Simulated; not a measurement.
NaCuO2 (C2/m) from a database structure, relaxed with r2SCAN in a plane-wave code: it is monoclinic, C2/m (No. 12); conventional cell a = 6.390 Å, b = 2.729 Å, c = 6.076 Å, β = 120.8°, 11.38 Å³ an atom. Na has 6 O at 2.35–2.38 Å; Cu has 4 O at 1.83 Å; O has 2 Cu at 1.83 Å and 3 Na at 2.35–2.38 Å. The primitive cell holds 4 atoms in 45.52 Å³. No spin polarisation and no zero-point or thermal motion.

Computed values: PBE gives a gap of 0.51 eV and PBE0 (25 % exact exchange) 3.28 eV; one over PBE's mean ε∞ is 0.180. HSE06 (8×8×4) gives a least gap of 2.52 eV and a least direct gap of 2.86 eV.

What is the density?
The cell holds 1 Na, 1 Cu, 2 O: M = 1×22.990 + 1×63.546 + 2×15.999 = 118.53 u in V = 45.52 Å³. ρ = 1.66054 × M/V = 1.66054 × 118.53/45.52 = 4.324 g/cm³, for the static r2SCAN lattice.

Taking the gap as linear in the share of unscreened exchange, estimate the gap of the hybrid whose share is 1/ε∞.
The slope is (3.28 − 0.51)/0.25 = 11.08 eV per unit share, so E_g ≈ 0.51 + 11.08 × 0.180 = 2.50 eV. The run with that share gives 2.49 eV (8×8×4 mesh), -0.01 eV from the straight line.

At what wavelength does absorption set in by HSE06, excitons left aside?
λ = 1239.84 eV nm/E: 492 nm for the least gap, where it needs phonons and is weak, and 434 nm for direct transitions. The direct edge lies in the visible range.

The meshes of the hybrids are coarse, so their gaps aren't converged to the digits shown.

Timing: 8 timed runs behind this (inputs of 4 atoms) took 13 s to 6.9 min of wall time each (median 2.2 min), on 2 threads of Arm Neoverse N1. Of these: PBE band structure, 13 s; PBE relaxation, 77 s; r2SCAN relaxation, 1.8 min; PBE0 single point, 5.5 min; HSE06 single point, 5.6 min. Each time covers all that its run computed. The hosts were shared, and the program was a development build.
